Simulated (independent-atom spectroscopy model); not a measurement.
SrSiN₂: microprobe k-ratios

Material: SrSiN₂, density 4.352 g/cm³ (from a cell in the Crystallography Open Database). Simulated microprobe data: single-scattering Monte Carlo (8000 tracks, Dirac elastic cross sections, Joy-Luo stopping), k-ratios against notional pure-element standards, absorption on the way out, no fluorescence or Coster-Kronig feeding. H to Be give no line. Absorption of lines under 1 keV comes from tables that are poor there, so their k-ratios are uncertain by tens of per cent; lines near an edge of the matrix are ill-defined too.

Input settings:

```yaml
task: "epma"
elements: ["Sr", "Si", "N"]
counts: [1, 1, 2]
density: 4.352   # g/cm^3
beam_energy: 20.0   # keV
take_off_angle: 40   # deg
```

Beam 20 keV at normal incidence, take-off angle 40°.

```tsv
line	mass share (%)	k-ratio	k / mass fraction	escaping fraction	mean depth (nm)
Sr Lα	61.0	0.580	0.95	0.74	670
Si Kα	19.5	0.180	0.92	0.72	680
N Kα	19.5	0.0272	0.14	0.05	730
```

Run: 0.82 s of CPU time on 1 thread of Intel(R) Xeon(R) Processor @ 2.60GHz (shared host), peak memory 0.87 GiB. The time includes the standards where they had not yet been cached.
